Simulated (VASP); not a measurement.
# SnSe in VASP: settings compared

The runs below take SnSe through relaxation of cell and atoms, single point, with PBE, PBEsol, RPBE.

All numbers are computed with VASP 6.6.1; they aren't measurements. Logs are shortened: lines on timing, memory, paths and dates and some standing lists are left out, and cuts for length are marked.

**1. The structure**

The cell holds a slab with vacuum, 4 atoms: a = 4.285 Å, b = 4.285 Å, c = 10.991 Å, α = 90.00°, β = 90.00°, γ = 90.00°.

**2. Relaxation of cell and atoms, PBE**

Input file INCAR:

```
PREC     = Accurate       # precision mode
ENCUT    = 600            # plane-wave cutoff, eV
EDIFF    = 1E-7           # SCF threshold, eV
ISMEAR   = 0              # smearing method
SIGMA    = 0.02           # smearing width, eV
LREAL    = F              # projectors in reciprocal space
LASPH    = T              # aspherical terms in the spheres
NELM     = 80             # most SCF steps
ALGO     = Normal         # electronic algorithm
ISIF     = 3              # what is computed and relaxed
LWAVE    = F              # write WAVECAR
LCHARG   = F              # write CHGCAR
GGA      = PE             # functional
IBRION   = 2              # ionic algorithm
NSW      = 90             # ionic steps
EDIFFG   = -0.005         # ionic threshold
```

Input file KPOINTS:

```
Automatic mesh
0
Gamma
  6 6 4
```

Input file POSCAR:

```
SnSe
1.0
    4.2853274200      0.0000000000      0.0000000000
    0.0000000000      4.2853274200      0.0000000000
    0.0000000000      0.0000000000     10.9906921300
Sn Se
2 2
Direct
    0.5000000000      0.0000000000      0.3722291100
    0.0000000000      0.5000000000      0.6277708900
    0.5000000000      0.0000000000      0.6160394900
    0.0000000000      0.5000000000      0.3839605100
```

Potentials or basis: VASP PAW PBE potentials, release 64 (Sn_d, Se).

The run is started by

```console
$ cat potpaw_PBE.64/Sn_d/POTCAR potpaw_PBE.64/Se/POTCAR > POTCAR
$ mpirun -np 1 vasp_std > vasp.out
```

OUTCAR:

```text
PREC = Accurate
   ENCUT = 600
   EDIFF = 1E-7
   ISMEAR = 0
   LREAL = F
   LASPH = T
   NELM = 80
   ISIF = 3
   GGA = PE
   IBRION = 2
   NSW = 90
   EDIFFG = -0.005

 ion  position               nearest neighbor table
   1  0.500  0.000  0.372-   3 2.68   4 3.03   4 3.03   4 3.03   4 3.03
   2  0.000  0.500  0.628-   4 2.68   3 3.03   3 3.03   3 3.03   3 3.03
   3  0.500  0.000  0.616-   1 2.68   2 3.03   2 3.03   2 3.03   2 3.03
   4  0.000  0.500  0.384-   2 2.68   1 3.03   1 3.03   1 3.03   1 3.03

  LATTYP: Found a simple tetragonal cell.
 ALAT       =     4.2853274200
 C/A-ratio  =     2.5647263448

  Lattice vectors:

 A1 = (   4.2853274200,   0.0000000000,   0.0000000000)
 A2 = (   0.0000000000,   4.2853274200,   0.0000000000)
 A3 = (   0.0000000000,   0.0000000000,  10.9906921300)

Analysis of symmetry for initial positions (statically):
=====================================================================
 Subroutine PRICEL returns:
 Original cell was already a primitive cell.

 Routine SETGRP: Setting up the symmetry group for a
 simple tetragonal supercell.

 Subroutine GETGRP returns: Found 16 space group operations
 (whereof  8 operations were pure point group operations)
 out of a pool of 16 trial point group operations.

The static configuration has the point symmetry D_2d.
 The point group associated with its full space group is D_4h.

Analysis of symmetry for dynamics (positions and initial velocities):
=====================================================================
 Subroutine PRICEL returns:
 Original cell was already a primitive cell.

 Routine SETGRP: Setting up the symmetry group for a
 simple tetragonal supercell.

 Subroutine GETGRP returns: Found 16 space group operations
 (whereof  8 operations were pure point group operations)
 out of a pool of 16 trial point group operations.

The dynamic configuration has the point symmetry D_2d.
 The point group associated with its full space group is D_4h.

 Subroutine INISYM returns: Found 16 space group operations
 (whereof  8 operations are pure point group operations),
 and found     1 'primitive' translations

----------------------------------------------------------------------------------------

                                     Primitive cell

  volume of cell :     201.8334

  direct lattice vectors                    reciprocal lattice vectors
     4.285327420  0.000000000  0.000000000     0.233354398  0.000000000  0.000000000
     0.000000000  4.285327420  0.000000000     0.000000000  0.233354398  0.000000000
     0.000000000  0.000000000 10.990692130     0.000000000  0.000000000  0.090986081

  length of vectors
     4.285327420  4.285327420 10.990692130     0.233354398  0.233354398  0.090986081

  position of ions in fractional coordinates (direct lattice)
     0.500000000  0.000000000  0.372229110
     0.000000000  0.500000000  0.627770890
     0.500000000  0.000000000  0.616039490
     0.000000000  0.500000000  0.383960510

  ion indices of the primitive-cell ions
   primitive index   ion index
                 1           1
                 2           2
                 3           3
                 4           4

----------------------------------------------------------------------------------------

 KPOINTS: Automatic mesh

Automatic generation of k-mesh.
 Grid dimensions read from file:
 generate k-points for:    6    6    4

 Generating k-lattice:

  Cartesian coordinates                     Fractional coordinates (reciprocal lattice)
     0.038892400  0.000000000  0.000000000     0.166666667  0.000000000  0.000000000
     0.000000000  0.038892400  0.000000000     0.000000000  0.166666667  0.000000000
     0.000000000  0.000000000  0.022746520     0.000000000  0.000000000  0.250000000

  Length of vectors
     0.038892400  0.038892400  0.022746520

  Shift w.r.t. Gamma in fractional coordinates (k-lattice)
     0.000000000  0.000000000  0.000000000

 Subroutine IBZKPT returns following result:
 ===========================================

 Found     30 irreducible k-points:

 Following reciprocal coordinates:
            Coordinates               Weight
  0.000000  0.000000  0.000000      1.000000
  0.166667  0.000000  0.000000      4.000000
  0.333333  0.000000  0.000000      4.000000
  0.500000  0.000000  0.000000      2.000000
  0.166667  0.166667  0.000000      4.000000
  0.333333  0.166667  0.000000      8.000000
[... 16 lines left out ...]
  0.333333  0.000000  0.500000      4.000000
  0.500000  0.000000  0.500000      2.000000
 [... further k-points ...]
   k-points           NKPTS =     30   k-points in BZ     NKDIM =     30   number of bands    NBANDS=     24
   number of dos      NEDOS =    301   number of ions     NIONS =      4
   total plane-waves  NPLWV = 116640
   dimension x,y,z NGX =    36 NGY =   36 NGZ =   90
   dimension x,y,z NGXF=    72 NGYF=   72 NGZF=  180
   ions per type =               2   2
   NGX,Y,Z   is equivalent  to a cutoff of  13.97, 13.97, 13.61 a.u.
   NGXF,Y,Z  is equivalent  to a cutoff of  27.93, 27.93, 27.23 a.u.
 SYSTEM =  unknown system
   PREC   = accura    normal or accurate (medium, high low for compatibility)
   ISTART =      0    job   : 0-new  1-cont  2-samecut
   ICHARG =      2    charge: 1-file 2-atom 10-const
   ISPIN  =      1    spin polarized calculation?
   LNONCOLLINEAR =      F non collinear calculations
   LSORBIT =      F    spin-orbit coupling
   LASPH  =      T    aspherical Exc in radial PAW
   ENCUT  =  600.0 eV  44.10 Ry    6.64 a.u.   8.56  8.56 21.95*2*pi/ulx,y,z
   NELM   =     80;   NELMIN=  2; NELMDL= -5     # of ELM steps
   EDIFF  = 0.1E-06   stopping-criterion for ELM
   LREAL  =      F    real-space projection
   EDIFFG = -.5E-02   stopping-criterion for IOM
   NSW    =     90    number of steps for IOM
   IBRION =      2    ionic relax: 0-MD 1-quasi-New 2-CG
   NFREE  =      1    steps in history (QN), initial steepest desc. (CG)
   ISIF   =      3    stress and relaxation
   ISYM   =      2    0-nonsym 1-usesym 2-fastsym
   POTIM  = 0.5000    time-step for ionic-motion
   TEBEG  =    0.0;   TEEND  =   0.0 temperature during run
   PSTRESS=    0.0 pullay stress
   NELECT =      40.0000    total number of electrons
   NUPDOWN=      -1.0000    fix difference up-down
   EMIN   =  10.00;   EMAX   =-10.00  energy-range for DOS
   EFERMI =   0.00;   METHOD = LEGACY
   ISMEAR =     0;   SIGMA  =   0.02  broadening in eV -4-tet -1-fermi 0-gaus
   EFERMI_NEDOS =   21; number of points for ismear=-14 and -15
   IALGO  =     38    algorithm
   IMIX   =      4    mixing-type and parameters
     AMIX     =   0.40;   BMIX     =  1.00
     AMIX_MAG =   1.60;   BMIX_MAG =  1.00
  volume/ion in A,a.u.               =      50.46       340.51
  Fermi-wavevector in a.u.,A,eV,Ry     =   0.954473  1.803693 12.395171  0.911019
  Thomas-Fermi vector in A             =   2.083223
   LORBIT       =      0    0 simple, 1 ext, 2 COOP (PROOUT), +10 PAW based schemes
   GGA     = PE    functional components
   LHFCALC =     F    Hartree Fock is set to
   AEXX    =    0.0000 exact exchange contribution
   IVDW    =     0    specifies the selected vdW correction
   LEPSILON=     F    determine dielectric tensor
   LRPA    =     F    only Hartree local field effects (RPA)
 conjugate gradient relaxation of ions
 non-spin polarized calculation
 Gauss-broadening in eV      SIGMA  =   0.02
  energy-cutoff  :      600.00
  volume of cell :      201.83
 maximum number of plane-waves:      6767
 NGX is ok and might be reduce to    36
   NGX = 17   NGY = 17   NGZ = 43

--------------------------------------- Ionic step        1  -------------------------------------------

 number of electron      40.0000002 magnetization

 Free energy of the ion-electron system (eV)
  ---------------------------------------------------
  ext. energy  EPLUGINS =         0.00000000
  ---------------------------------------------------
  free energy    TOTEN  =       -16.24899262 eV

  energy without entropy =      -16.24899262  energy(sigma->0) =      -16.24899262

------------------------ aborting loop because EDIFF is reached ----------------------------------------

  FORCE on cell =-STRESS in cart. coord.  units (eV):
  Direction    XX          YY          ZZ          XY          YZ          ZX
  --------------------------------------------------------------------------------------
  -------------------------------------------------------------------------------------
  Total        0.6617169      0.6617169      1.0955886      0.0000000     -0.0000000      0.0000000
  in kB        5.2527866      5.2527866      8.6969112      0.0000000     -0.0000000      0.0000000
  external PRESSURE =       6.4008281 kB  Pullay stress =       0.0000000 kB
[... 95 lines left out ...]
  FREE ENERGIE OF THE ION-ELECTRON SYSTEM (eV)
  ---------------------------------------------------
  free  energy   TOTEN  =       -16.2603304987 eV

  energy  without entropy=      -16.2603304987  energy(sigma->0) =      -16.26033050

[... ionic steps 4 to 10 ...]

--------------------------------------- Ionic step       11  -------------------------------------------

 number of electron      40.0000007 magnetization

------------------------ aborting loop because EDIFF is reached ----------------------------------------

  FORCE on cell =-STRESS in cart. coord.  units (eV):
  Direction    XX          YY          ZZ          XY          YZ          ZX
  --------------------------------------------------------------------------------------
  -------------------------------------------------------------------------------------
  Total        0.0159471      0.0159471      0.0015592      0.0000000      0.0000000      0.0000000
  in kB        0.1240320      0.1240320      0.0121271      0.0000000      0.0000000      0.0000000
  external PRESSURE =       0.0867304 kB  Pullay stress =       0.0000000 kB
[... 61 lines left out ...]
  energy  without entropy=      -16.2698861820  energy(sigma->0) =      -16.26988618

--------------------------------------- Ionic step       13  -------------------------------------------

 number of electron      40.0000007 magnetization

 Free energy of the ion-electron system (eV)
  ---------------------------------------------------
  ext. energy  EPLUGINS =         0.00000000
  ---------------------------------------------------
  free energy    TOTEN  =       -16.26989069 eV

  energy without entropy =      -16.26989069  energy(sigma->0) =      -16.26989069

 E-fermi :   0.6081     XC(G=0):  -5.9880

 val. band max:        0.4782078629   @ k =   0.3333   0.0000   0.5000
 cond. band min:       1.9903136381   @ k =   0.5000   0.0000   0.0000
 fundamental gap:      1.5121057752
 Fermi energy:         0.6081392850

 k-point     1 :       0.0000    0.0000    0.0000
  band No.  band energies     occupation
      1     -20.6093      2.00000
      2     -20.6031      2.00000
      3     -20.6008      2.00000
      4     -20.5967      2.00000
      5     -20.5926      2.00000
      6     -20.5701      2.00000
[... 637 lines left out ...]
     23       2.5782      0.00000
     24       2.5782      0.00000

 [... further k-points ...]

------------------------ aborting loop because EDIFF is reached ----------------------------------------

  FORCE on cell =-STRESS in cart. coord.  units (eV):
  Direction    XX          YY          ZZ          XY          YZ          ZX
  --------------------------------------------------------------------------------------
  -------------------------------------------------------------------------------------
  Total       -0.0103041     -0.0103041      0.0082984      0.0000000     -0.0000000      0.0000000
  in kB       -0.0801028     -0.0801028      0.0645107      0.0000000     -0.0000000      0.0000000
  external PRESSURE =      -0.0318983 kB  Pullay stress =       0.0000000 kB
[... 19 lines left out ...]
  FREE ENERGIE OF THE ION-ELECTRON SYSTEM (eV)
  ---------------------------------------------------
  free  energy   TOTEN  =       -16.2698906945 eV

  energy  without entropy=      -16.2698906945  energy(sigma->0) =      -16.26989069

 reached required accuracy - stopping structural energy minimisation
```

Wall time 25 min (1 thread of Intel Xeon Platinum 8259CL at 2.50GHz (Skylake/Cascade Lake), shared host); peak memory 0.45 GiB.

What came out:

- Free energy: -16.2699 eV
- Relaxed volume: 51.52 Å³/atom
- Relaxed cell: a = 4.316 Å, b = 4.316 Å, c = 11.063 Å, α = 90.00°, β = 90.00°, γ = 90.00°
- Space group after relaxing (to 0.05 Å): P4/nmm (No. 129)
- Energy gained by relaxing: 5.2 meV/atom
- Ionic steps: 13
- Largest force after relaxing: 0.005 eV/Å
- Band gap on the k mesh: 1.51 eV, indirect (least direct gap 1.56 eV)

Forces on the atoms (eV/Å):
```
Sn   0.000  0.000 -0.005
Sn   0.000  0.000  0.005
Se   0.000  0.000  0.002
Se   0.000  0.000 -0.002
```

The path:
```tsv
step	energy change (eV)	largest force (eV/Å)	pressure (GPa)	volume (Å³)
1	0.0000	0.2649	0.64	201.83
2	-0.0089	0.1734	-0.29	207.78
3	-0.0113	0.0749	-0.01	205.84
4	-0.0122	0.0688	-0.01	205.95
5	-0.0145	0.0673	-0.04	206.28
6	-0.0173	0.0705	-0.09	206.92
7	-0.0147	0.0815	-0.19	208.21
8	-0.0177	0.0712	-0.12	207.26
9	-0.0183	0.0637	-0.10	207.13
10	-0.0199	0.0416	-0.07	206.75
11	-0.0209	0.0070	0.01	206.00
12	-0.0209	0.0072	0.00	206.09
13	-0.0209	0.0050	0.00	206.10
```

Final structure:
```
Sn Se
1.0
     4.31609    0.00000    0.00000
     0.00000    4.31609    0.00000
     0.00000    0.00000   11.06349
Sn Se
2 2
Direct
  0.50000 0.00000 0.37733
  0.00000 0.50000 0.62267
  0.50000 0.00000 0.62310
  0.00000 0.50000 0.37690
```

Caveat: spin-orbit coupling is left out, which moves the levels of the heavy elements.

**3. Relaxation of cell and atoms, PBEsol**

INCAR: that of step 2 with these lines changed.

```diff
@@ -1,3 +1,3 @@
 PREC     = Accurate       # precision mode
-ENCUT    = 600            # plane-wave cutoff, eV
+ENCUT    = 300            # plane-wave cutoff, eV
 EDIFF    = 1E-7           # SCF threshold, eV
@@ -12,3 +12,3 @@
 LCHARG   = F              # write CHGCAR
-GGA      = PE             # functional
+GGA      = PS             # functional
 IBRION   = 2              # ionic algorithm
```

KPOINTS is that of step 2.

POSCAR is that of step 2.

Potentials or basis: VASP PAW PBE potentials, release 64 (Sn_d, Se).

The run is started by

```console
$ cat potpaw_PBE.64/Sn_d/POTCAR potpaw_PBE.64/Se/POTCAR > POTCAR
$ mpirun -np 1 vasp_std > vasp.out
```

Run time: 33 min. Hardware: 1 thread of Intel Xeon Platinum 8259CL at 2.50GHz (Skylake/Cascade Lake), shared host; peak memory 0.23 GiB.

It converged, with:

* Free energy: -18.0203 eV
* Relaxed volume: 26.16 Å³/atom
* Relaxed cell: a = 4.189 Å, b = 4.189 Å, c = 5.962 Å, α = 90.00°, β = 90.00°, γ = 90.00°
* Space group after relaxing (to 0.05 Å): Fm-3m (No. 225)
* Energy gained by relaxing: 113.7 meV/atom
* Ionic steps: 65
* Band gap on the k mesh: 0.76 eV, indirect (least direct gap 0.84 eV)

Step by step:
```csv
step,energy change (eV),largest force (eV/Å),pressure (GPa),volume (Å³)
1,0.0000,0.0923,-0.78,201.83
3,-0.0215,0.1622,0.09,195.58
5,-0.0234,0.0691,-0.03,195.83
7,-0.0290,0.0501,-0.07,195.28
9,-0.0323,0.0677,-0.29,192.74
11,-0.0363,0.0866,0.17,191.02
13,-0.0373,0.0307,0.01,191.78
15,-0.0376,0.0172,0.00,191.17
17,-0.0393,0.0328,-0.05,189.58
19,-0.0454,0.0815,-0.18,183.19
21,-0.0530,0.0942,-0.22,173.60
23,-0.0546,0.2055,0.42,164.35
25,-0.0569,0.1375,0.19,166.20
27,-0.0619,0.2417,0.53,152.17
29,1.3703,4.2838,16.21,96.64
31,1.0294,4.2460,11.10,112.45
33,1.8555,5.8416,18.16,100.01
35,1.5668,5.1512,16.65,99.69
37,-0.2435,0.8114,1.66,109.77
39,-0.3216,0.2682,-0.81,113.14
41,-0.3239,0.2350,-0.93,113.20
43,-0.3380,0.2630,-0.20,111.10
45,-0.3425,0.2911,0.53,109.15
47,-0.3613,0.2642,0.49,108.26
49,-0.4274,0.1846,0.84,104.29
51,-0.4320,0.1736,1.14,103.38
53,-0.4509,0.0567,0.38,104.02
55,-0.4543,0.0235,-0.06,104.75
57,-0.4544,0.0207,0.00,104.63
59,-0.4545,0.0170,0.07,104.50
61,-0.4546,0.0034,0.01,104.61
63,-0.4547,0.0017,-0.03,104.69
65,-0.4547,0.0007,0.00,104.63
```

Final structure:
```xyz
4
Lattice="4.1893 0.0000 0.0000 0.0000 4.1893 0.0000 0.0000 0.0000 5.9620" Properties=species:S:1:pos:R:3 pbc="T T T"
Sn    2.0946    0.0000    1.4899
Sn    0.0000    2.0946    4.4721
Se    2.0946    0.0000    4.4718
Se    0.0000    2.0946    1.4901
```

Levels at points of the mesh, in eV from the valence-band top:
| k point | band 17 | band 18 | band 19 | band 20 | band 21 | band 22 | band 23 | band 24 |
| --- | --- | --- | --- | --- | --- | --- | --- | --- |
| (0.00, 0.00, 0.00) | -3.72 | -2.21 | -2.21 | -2.15 | 2.91 | 4.46 | 4.61 | 4.61 |
| (0.50, 0.00, 0.00) | -2.07 | -2.07 | -0.46 | -0.46 | 1.35 | 1.35 | 1.84 | 1.84 |
| (0.50, 0.50, 0.00) | -3.77 | -3.77 | -3.70 | -3.70 | 2.89 | 2.89 | 5.74 | 5.74 |
| (0.00, 0.00, 0.50) | -3.05 | -3.05 | -1.69 | -1.69 | 2.29 | 2.30 | 3.84 | 3.84 |
| (0.50, 0.00, 0.50) | -1.93 | -1.93 | 0.00 | 0.00 | 0.84 | 0.84 | 1.28 | 1.28 |
| (0.50, 0.50, 0.50) | -4.89 | -4.89 | -0.72 | -0.72 | 1.57 | 1.57 | 4.91 | 4.91 |

Caveat: the volume moved by over 15 % at a fixed basis, so the end points are rough; the PAW data sets were made with another functional, which shifts forces and pressure a little; spin-orbit coupling is left out, which moves the levels of the heavy elements.

(Continued in part 2 of 3.)
